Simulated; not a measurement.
## CaClF at several levels of theory

One geometry, relaxed with PBE, and single points on it; plane waves with PAW potentials, scalar-relativistic unless the row names spin-orbit coupling. No spin polarisation. Meshes are on the primitive cell of 6 atoms. Gaps are the least over mesh and band path; pressure is positive in compression. Smearing is Gaussian, 0.02 eV.

Space group P4/nmm:1 (No. 129). a = 3.907 Å, b = 3.907 Å, c = 6.957 Å, α = 90.00°, β = 90.00°, γ = 90.00°
```tsv
atom	site	symmetry	x	y	z
Ca	2c	4mm	0.5000	0.0000	0.1930
Cl	2c	4mm	0.5000	0.0000	0.6458
F	2a	-4m2	0.0000	0.0000	0.0000
```

```csv
level,cutoff (eV),k mesh,gap (eV),pressure (GPa),rough cost with bands (core-min)
PBE,420,6×6×4,5.66,0.0,0.9
```

Problem. What do r2SCAN, PBEsol give on the same cell?

Solution.
| level | cutoff (eV) | k mesh | gap (eV) | pressure (GPa) | rough cost with bands (core-min) |
| --- | --- | --- | --- | --- | --- |
| r2SCAN | 500 | 6×6×4 | 6.28 | -2.1 | 1.5 |
| PBEsol | 420 | 6×6×4 | 5.55 | -3.3 | 1 |